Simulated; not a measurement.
SbSI: relaxed-ion elastic tensor

Level of theory: DFT PBEsol, scalar-relativistic, plane waves, PAW. Cutoff 420 eV, 4×8×4 k-points (Γ-centred), fixed occupations. No spin polarisation.

The cell, relaxed at this level:
```
CELL_PARAMETERS angstrom
8.45784 0.00000 0.00000
0.00000 4.03560 0.00000
0.00000 0.00000 10.18691
ATOMIC_POSITIONS crystal
Sb 0.12029 0.25000 0.87500
Sb 0.87971 0.75000 0.12500
Sb 0.62029 0.25000 0.62500
Sb 0.37971 0.75000 0.37500
S 0.84137 0.25000 0.95554
S 0.15863 0.75000 0.04446
S 0.34137 0.25000 0.54446
S 0.65863 0.75000 0.45554
I 0.51729 0.25000 0.17333
I 0.48271 0.75000 0.82667
I 0.01729 0.25000 0.32667
I 0.98271 0.75000 0.67333
```

Q: Give the relaxed-ion elastic constants (GPa, Voigt order xx yy zz yz xz xy, on the axes of the cell above).

A:
```
28.9 10.0  7.4  0.0  0.0  0.0
10.0 62.5 14.2  0.0  0.0  0.0
 7.4 14.2 24.0  0.0  0.0  0.0
 0.0  0.0  0.0 19.7  0.0  0.0
 0.0  0.0  0.0  0.0  5.8  0.0
 0.0  0.0  0.0  0.0  0.0  8.8
```

Q: Is the crystal stable against homogeneous strain?

A: Yes: the least eigenvalue of the tensor is 5.8 GPa.

Q: And the moduli of a polycrystal (Hill averages)?

A: B = 18 GPa, G = 11 GPa, E = 28 GPa, ν = 0.25.

Cost: 1 run of about 75 core-minutes, on Intel Xeon Platinum 8581C (Emerald Rapids) (shared hosts).